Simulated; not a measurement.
Input for the program (plane-wave DFT), Cs2KInCl6:

```yaml
crystal:
  lattice:
    - [0.0, 5.578127, 5.578127]
    - [5.578127, 0.0, 5.578127]
    - [5.578127, 5.578127, 0.0]
  atoms:
    - { symbol: K, position: [0.5, 0.5, 0.5] }
    - { symbol: Cs, position: [0.75, 0.75, 0.75] }
    - { symbol: Cs, position: [0.25, 0.25, 0.25] }
    - { symbol: In, position: [0.0, 0.0, 0.0] }
    - { symbol: Cl, position: [0.771426, 0.228574, 0.228574] }
    - { symbol: Cl, position: [0.228574, 0.228574, 0.771426] }
    - { symbol: Cl, position: [0.228574, 0.771426, 0.771426] }
    - { symbol: Cl, position: [0.228574, 0.771426, 0.228574] }
    - { symbol: Cl, position: [0.771426, 0.228574, 0.771426] }
    - { symbol: Cl, position: [0.771426, 0.771426, 0.228574] }
basis:
  ecutwfc: 420
kpoints:
  mp_grid: { grid: [2, 2, 2] }
hamiltonian:
  xc: pbe
  hubbard: { sites: [{ species: In, l: d, u_eff: 4.1 }] }
scf:
  occupations: { method: gaussian, width: 0.1 }
output:
  forces: true
  stress: true
  eigenvalues: true
```

Command:

```bash
dft run input.yaml --threads 2 --pin off --max-ram 2662MiB --backend cpu --events-out ev --progress --plain --runs-dir out
```

From the log (HF is the Harris–Foulkes energy, dr2 the density residual in eV):

```text
K: projections on atomic orbitals take those of the free atom [Ne] 3s2 3p6 4s1, of charge +0.00 (hamiltonian.pseudopotentials.projection_atoms); the dataset's partial waves leave at most 2.3e-7 of an orbital's norm unspanned inside its sphere
Cs: projections on atomic orbitals take those of the free atom [Kr 4d10] 5s2 5p6 6s1, of charge +0.00 (hamiltonian.pseudopotentials.projection_atoms); the dataset's partial waves leave at most 8.5e-6 of an orbital's norm unspanned inside its sphere
In: projections on atomic orbitals take those of the free atom [Kr] 4d10 5s2 5p1, of charge +0.00 (hamiltonian.pseudopotentials.projection_atoms); the dataset's partial waves leave at most 3.8e-6 of an orbital's norm unspanned inside its sphere
Cl: projections on atomic orbitals take those of the free atom [Ne] 3s2 3p5, of charge +0.00 (hamiltonian.pseudopotentials.projection_atoms); the dataset's partial waves leave at most 2.1e-7 of an orbital's norm unspanned inside its sphere
Pseudopotential: K, paw, valence charge 9, recommended cutoff 420 eV (normal)
Pseudopotential: Cs, paw, valence charge 9, recommended cutoff 420 eV (normal)
Pseudopotential: In, paw, valence charge 13, recommended cutoff 420 eV (normal)
Pseudopotential: Cl, paw, valence charge 7, recommended cutoff 420 eV (normal)
Crystal: 10 atoms, lattice volume = 347.132 Å³
Basis set: ecut = 420 eV, 6855 PW (Γ), exchange–correlation on 108×108×108 points (8 copies of the dense FFT grid, shifted against one another)
Bands: 51, of which v1, the nominal top of the filled ones, is band 41 counted from 1 (40 counted from 0)
Symmetry: 48 space group operations
Space group: Fm-3m (ITA 225), of the structure as read, at distance tolerance 7.0e-5 Å
k-points: 3 of 8
Initial density: superposition of atomic densities
SCF iter   1: HF=-24974.471799 eV  Δρ=3.54e-2  dr2=8.18e0
SCF iter   2: HF=-24971.704704 eV  Δρ=1.35e-2  dr2=1.38e0
SCF iter   3: HF=-24971.125136 eV  Δρ=4.09e-3  dr2=1.07e-1
SCF iter   4: HF=-24971.110564 eV  Δρ=1.08e-3  dr2=5.73e-3
SCF iter   5: HF=-24971.113797 eV  Δρ=2.11e-4  dr2=2.10e-4
SCF iter   6: HF=-24971.114135 eV  Δρ=4.79e-5  dr2=1.05e-5
SCF iter   7: HF=-24971.114074 eV  Δρ=1.40e-5  dr2=1.05e-6
SCF iter   8: F=-24971.114075 eV  HF=-24971.114075 eV  Δρ=4.17e-6  dr2=9.57e-8
SCF 1 converged in 8 iterations: F = -24971.114075 eV  dr2 = 9.57e-8
SCF converged after 8 iterations
Free energy (F): -24971.114075 eV
E sigma→0 (E₀):  -24971.114075 eV
Fermi energy:    3.124495 eV
--- Forces (eV/Å), atoms counted from 1 ---
  atom   1  K      0.00000000    -0.00000000     0.00000000
  atom   2  Cs     0.00000000     0.00000000    -0.00000000
  atom   3  Cs     0.00000000     0.00000000     0.00000000
  atom   4  In    -0.00000000     0.00000000    -0.00000000
  atom   5  Cl     0.00251007     0.00000000     0.00000000
  atom   6  Cl     0.00000000    -0.00000000     0.00251007
  atom   7  Cl    -0.00251007    -0.00000000    -0.00000000
  atom   8  Cl    -0.00000000     0.00251007     0.00000000
  atom   9  Cl     0.00000000    -0.00251007     0.00000000
  atom  10  Cl     0.00000000    -0.00000000    -0.00251007
--- Stress (GPa, compression-positive) ---
        0.032285       0.000000       0.000000
        0.000000       0.032285       0.000000
        0.000000       0.000000       0.032285
  P = ⅓ Tr σ = 0.0323 GPa (0.323 kbar)
```

The inputs are trials, many of them unsound on purpose. Their numbers show the effect of the settings and aren't properties of the material. Under a U the state reached may not be the lowest.

Timing: 6 timed runs behind this took 4 to 31 s of wall time each (median 5.3 s), on 1 to 2 threads (processor not recorded). Of these: PBE single point, 4 s on 2 threads; PBE+U single point, 6.9 s on 2 threads. The times give a sense of scale, and aren't a controlled comparison. The program was a development build.
